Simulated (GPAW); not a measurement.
# CaHCl (P4/nmm) in GPAW: reference runs

Reference runs on CaHCl: the cell as given and a disturbed copy.

All numbers are computed with GPAW 26.7.0; they aren't measurements. Logs are shortened: lines on timing, memory, paths and dates and some standing lists are left out, and cuts for length are marked. The log counts tension as positive stress, the text compression.

## Step 1: Starting point

The structure is tetragonal, space group P4/nmm (No. 129). The conventional cell has a = 3.851 Å, b = 3.851 Å, c = 6.861 Å, α = 90.00°, β = 90.00°, γ = 90.00°. Ca (site symmetry 4mm) has 4 H at 2.17 Å as nearest neighbours. Around Cl (site symmetry 4mm) lie 4 H at 2.84 Å and 5 Ca at 2.93 to 3.09 Å. Around H (site symmetry -4m2) lie 4 Ca at 2.17 Å.

## Step 2: Single point, PBE

The input, run.py:

```python
from ase import Atoms
from ase.dft.bandgap import bandgap
from ase.io import write
from ase.units import Bohr, GPa
from gpaw import GPAW, PW
from gpaw.elf import elf_from_dft_calculation

atoms = Atoms(['Ca', 'Ca', 'Cl', 'Cl', 'H', 'H'],
              cell=[[3.851, 0.0, 0.0],
                    [0.0, 3.851, 0.0],
                    [0.0, 0.0, 6.861]],
              scaled_positions=[[0.5, 0.0, 0.854],
                                [0.0, 0.5, 0.146],
                                [0.5, 0.0, 0.305],
                                [0.0, 0.5, 0.695],
                                [0.5, 0.5, 0.0],
                                [0.0, 0.0, 0.0]],
              pbc=True)

calc = GPAW(mode=PW(600),
            xc='PBE',
            kpts={'size': (7, 7, 4), 'gamma': True},
            occupations={'name': 'fermi-dirac', 'width': 0.05},
            nbands=33,
            convergence={'density': 1e-05, 'energy': 1e-05},
            maxiter=150,
            txt='gpaw.txt')
atoms.calc = calc
energy = atoms.get_potential_energy()
forces = atoms.get_forces()
stress = atoms.get_stress()
calc.write('gs.gpw')
write('result.traj', atoms)
print(f'Energy: {energy:.6f} eV')
print('Forces (eV/A):')
print(forces.round(4))
print('Stress (GPa):', (stress / GPa).round(3))
print('Fermi level:', round(calc.get_fermi_level(), 4), 'eV')
print(f'Gap: {bandgap(calc)[0]:.4f} eV, direct: {bandgap(calc, direct=True)[0]:.4f} eV')

# fields on the real-space grid
write('density.cube', atoms, data=calc.get_pseudo_density() * Bohr**3)
write('potential.cube', atoms, data=calc.get_electrostatic_potential())
write('elf.cube', atoms, data=elf_from_dft_calculation(calc).data)
```

Potentials or basis: GPAW PAW data sets (gpaw-data 1.2.1), pw.

On the command line:

```sh
$ OMP_NUM_THREADS=1 python run.py
```

gpaw.txt:

```text
__  _  _
 | _ |_)|_||  |
 |__||  | ||/\| - 26.7.0

Input parameters:
  mode=PW(ecut=600.0),
  convergence={'density': 1e-05, 'energy': 1e-05},
  kpts=MonkhorstPack(size=(7, 7, 4), gamma=True),
  maxiter=150,
  nbands=33,
  occupations=Occupations(name='fermi-dirac', width=0.05),
  xc=XC(name='PBE')

Diagonalizing LCAO Hamiltonian
Converting LCAO to pw mode
   .--------.
  /|        |
 * |        |
 |Cl Ca     |
 | |        |
 | |        |
 | |        |
 | |        |
 |Ca-Cl-----.
 |/   H    /
 H--------*

Atoms  # Å, Bohr magnetons
|   | symbol |        x |        y |        z |    initial magnetic moments |
|---|--------|----------|----------|----------|-----------------------------|
| 0 |     Ca | 1.925500 | 0.000000 | 5.859294 | ( 0.0000,  0.0000,  0.0000) |
| 1 |     Ca | 0.000000 | 1.925500 | 1.001706 | ( 0.0000,  0.0000,  0.0000) |
| 2 |     Cl | 1.925500 | 0.000000 | 2.092605 | ( 0.0000,  0.0000,  0.0000) |
| 3 |     Cl | 0.000000 | 1.925500 | 4.768395 | ( 0.0000,  0.0000,  0.0000) |
| 4 |      H | 1.925500 | 1.925500 | 0.000000 | ( 0.0000,  0.0000,  0.0000) |
| 5 |      H | 0.000000 | 0.000000 | 0.000000 | ( 0.0000,  0.0000,  0.0000) |

Unit cell  # Å
| periodic |        x |        y |        z |  lengths |    angles |
|----------|----------|----------|----------|----------|-----------|
|      yes | 3.851000 | 0.000000 | 0.000000 | 3.851000 | 90.000000 |
|      yes | 0.000000 | 3.851000 | 0.000000 | 3.851000 | 90.000000 |
|      yes | 0.000000 | 0.000000 | 6.861000 | 6.861000 | 90.000000 |

Number of symmetries: 8
Symmetry operations  # r_c * U_cc + t_c -> r_c
|   | kind |            matrix            |
|---|------|------------------------------|
| 0 |  E   |  1, 0, 0,  0, 1, 0,  0, 0, 1 |
| 1 |  σ   |  1, 0, 0,  0,-1, 0,  0, 0, 1 |
| 2 |  C2  |  0, 1, 0,  1, 0, 0,  0, 0,-1 |
| 3 |  S4  |  0, 1, 0, -1, 0, 0,  0, 0,-1 |
| 4 |  S4  |  0,-1, 0,  1, 0, 0,  0, 0,-1 |
| 5 |  C2  |  0,-1, 0, -1, 0, 0,  0, 0,-1 |
| 6 |  σ   | -1, 0, 0,  0, 1, 0,  0, 0, 1 |
| 7 |  C2  | -1, 0, 0,  0,-1, 0,  0, 0, 1 |

BZ-sampling:
  Number of BZ points: 196
  Number of IBZ points: 30

  Monkhorst-Pack size: [7, 7, 4]
  Monkhorst-Pack shift: [0.0, 0.0, 0.125]

K-points  # in reciprocal-cell coordinates
|     |                                coordinates |     weight |
|-----|--------------------------------------------|------------|
|   0 | (  0.00000000,   0.00000000,   0.00000000) | 0.00510204 |
|   1 | (  0.00000000,   0.00000000,   0.25000000) | 0.01020408 |
|   2 | (  0.00000000,   0.00000000,   0.50000000) | 0.00510204 |
|   3 | (  0.14285714,   0.00000000,   0.00000000) | 0.02040816 |
|   4 | (  0.14285714,   0.00000000,   0.25000000) | 0.04081633 |
|   5 | (  0.14285714,   0.00000000,   0.50000000) | 0.02040816 |
|   6 | (  0.14285714,   0.14285714,   0.00000000) | 0.02040816 |
|   7 | (  0.14285714,   0.14285714,   0.25000000) | 0.04081633 |
|   8 | (  0.14285714,   0.14285714,   0.50000000) | 0.02040816 |
|   9 | (  0.28571429,   0.00000000,   0.00000000) | 0.02040816 |
| ... |                                            |            |
|  29 | (  0.42857143,   0.42857143,   0.50000000) | 0.02040816 |

Plane wave coefficients: 3411
Cutoff: 600.0 eV

Spin-components: 1 (collinear spins)
Bands:           33
Projectors:      26
Spin-degeneracy: 2
Datatype:        complex128

Parallelization:
  kpt:    1
  domain: 1
  band:   1

Density:
  Valence electrons: 36.0
  Components: 1
  Grid points: [24 24 40]
  Charge: 0.0  # |e|

Potential:
  Grid points: [24 24 40]

species:
  Ca:
    name:    Calcium
    Z:       20.0
    valence: 10
    core:    10
    charge:  0.0  # [|e|]
    compensation charges:
      type: gauss
      rc: 0.37  # [Å]
      lmax: 2
    cutoffs:
      filter: 2.10  # [Å]
      core: 1.17  # [Å]
    projectors
    | kind |    occ | energy [eV] | rcut [Å] |
    |------|--------|-------------|----------|
    |   3s |  2.000 |     -47.086 |    1.175 |
    |   4s |  2.000 |      -3.766 |    1.175 |
    |   3p |  6.000 |     -28.008 |    1.154 |
    |    p |        |      -0.797 |    1.154 |
    |    d |        |       0.000 |    0.937 |

    Using partial waves for Ca as LCAO basis

  Cl:
    name:    Chlorine
    Z:       17.0
    valence: 7
    core:    10
    charge:  0.0  # [|e|]
    compensation charges:
      type: gauss
      rc: 0.25  # [Å]
      lmax: 2
    cutoffs:
      filter: 1.40  # [Å]
      core: 1.49  # [Å]
    projectors
    | kind |    occ | energy [eV] | rcut [Å] |
    |------|--------|-------------|----------|
    |   3s |  2.000 |     -20.689 |    0.794 |
    |   3p |  5.000 |      -8.594 |    0.794 |
    |    s |        |       6.523 |    0.794 |
    |    p |        |      18.617 |    0.794 |
    |    d |        |       0.000 |    0.794 |

    Using partial waves for Cl as LCAO basis

  H:
    name:    Hydrogen
    Z:       1.0
    valence: 1
    core:    0
    charge:  0.0  # [|e|]
    compensation charges:
      type: gauss
      rc: 0.15  # [Å]
      lmax: 2
    cutoffs:
      filter: 0.85  # [Å]
      core: 0.53  # [Å]
    projectors
    | kind |    occ | energy [eV] | rcut [Å] |
    |------|--------|-------------|----------|
    |   1s |  1.000 |      -6.494 |    0.476 |
    |    s |        |      20.717 |    0.476 |
    |    p |        |       0.000 |    0.476 |

    Using partial waves for H as LCAO basis

Reference energy: -62156.617580  # eV

eigensolver:
  PPCG
  Converge bands: occupied
  niter=2

density mixing:
  MSR1-Mixer
  Pratt-step length: 0.05
  Maximum mixing coefficient: 0.75
  Old densities: 10
  SVD Regularization: 0.005
  Good broyden scale: 1.0
  Trust region scale: 1.0
  Backstep threshold: 4.0
  History deletion threshold: 6.0
  Fourier metric: weight=20.0, sigma=0.015

occupation numbers:
  Fermi-Dirac:
    width: 0.0500  # eV

poisson solver:
  ecut: 4800.0  # eV

xc functional:
  name: PBE with 2 nearest neighbor stencil

convergence criteria:
[... 6 lines left out ...]
|iter     | |      energy | eigst |  dens |
|---------|-|-------------|-------|-------|
|iter:   1| |  -24.240049 | +0.34 |       |
|iter:   2| |  -24.118975 | -1.38 | -1.17 |
|iter:   3| |  -23.080314 | -1.41 | -1.22 |
|iter:   4| |  -22.957844 | -2.19 | -1.54 |
|iter:   5| |  -22.952695 | -3.19 | -1.93 |
|iter:   6| |  -22.954366 | -4.15 | -2.26 |
|iter:   7| |  -22.954523 | -5.34 | -2.89 |
|iter:   8| |  -22.954531c| -6.64 | -3.62 |
|iter:   9| |  -22.954532c| -7.71c| -4.04 |
|iter:  10| |  -22.954532c| -7.59c| -4.67 |
|iter:  11| |  -22.954532c| -8.62c| -5.55c|

Converged in 11 steps
Energy contributions relative to reference atoms: (reference = -62156.617580)

Energy contributions:
  Kinetic:          28.663122
  Coulomb:         -22.832407
  Zero:             -1.100644
  External:          0.000000
  Xc:              -27.684604
  Entropy:           0.000000
  Spinorbit:         0.000000
  ----------------------------
  Free energy:     -22.954532
  Extrapolated:    -22.954532

dipole moment: (-29.020006, -29.020006, -6.731093)  # |e|*Ang

Fermi level: 5.500
Eigenvalues  # (at kpt = [0.000, 0.000, 0.000])
| band index |      eig [eV] | occ [0-2] |
|------------|---------------|-----------|
|          0 |       -35.740 |     2.000 |
|        ... |               |           |
|         10 |        -1.219 |     2.000 |
|         11 |         1.016 |     2.000 |
|         12 |         1.124 |     2.000 |
|         13 |         1.124 |     2.000 |
|         14 |         1.398 |     2.000 |
|         15 |         1.398 |     2.000 |
[... 8 lines left out ...]
|         24 |         9.118 |     0.000 |
|         25 |         9.953 |     0.000 |
|        ... |               |           |
|         32 |        14.392 |     0.000 |

Gap: 4.349 eV
Transition (v -> c):
  (s=0, k=2, n=17, [0.00, 0.00, 0.50]) -> (s=0, k=2, n=18, [0.00, 0.00, 0.50])
No difference between direct/indirect transitions

Forces  # eV/Ang
|       x |       y |        z |
|---------|---------|----------|
| 0.00000 | 0.00000 | -1.16851 |  # Ca   0
| 0.00000 | 0.00000 |  1.16851 |  # Ca   1
| 0.00000 | 0.00000 |  0.44504 |  # Cl   2
| 0.00000 | 0.00000 | -0.44504 |  # Cl   3
| 0.00000 | 0.00000 |  0.00000 |  # H    4
| 0.00000 | 0.00000 |  0.00000 |  # H    5

Stress tensor  # eV/Ang^3
|         x |         y |         z |
|-----------|-----------|-----------|
| -0.020659 |  0.000000 | -0.000000 |
|  0.000000 | -0.020659 |  0.000000 |
| -0.000000 |  0.000000 | -0.036841 |

# Writing to gs.gpw (mode='')
```

It took 59 s on 1 thread of Arm Neoverse V2, shared host; peak memory 0.24 GiB.

Results:

| Quantity | Value |
| --- | --- |
| Free energy | -22.9545 eV |
| Pressure | 4.2 GPa |
| Largest force | 1.169 eV/Å |
| Band gap on the k mesh | 4.35 eV, direct |

Forces in eV/Å, atoms in the order of the input:
```
Ca   0.000  0.000 -1.169
Ca   0.000  0.000  1.169
Cl   0.000  0.000  0.445
Cl   0.000  0.000 -0.445
H    0.000  0.000  0.000
H    0.000  0.000  0.000
```

Levels at points of the mesh, in eV from the valence-band top:
| k point | band 15 | band 16 | band 17 | band 18 | band 19 | band 20 | band 21 | band 22 |
| --- | --- | --- | --- | --- | --- | --- | --- | --- |
| (0.00, 0.00, 0.00) | -1.70 | -1.70 | -1.34 | -0.91 | 4.52 | 4.96 | 4.96 | 5.12 |
| (0.00, 0.00, 0.50) | -1.65 | -1.65 | -1.34 | 0.00 | 4.35 | 4.82 | 5.01 | 5.01 |

Caveat: an odd mesh through Γ misses points on the zone boundary, where band edges often lie; forces of over 1 eV/Å show positions far from the minimum, so gaps and moduli don't describe the material at rest.

(Continued in part 2 of 2.)
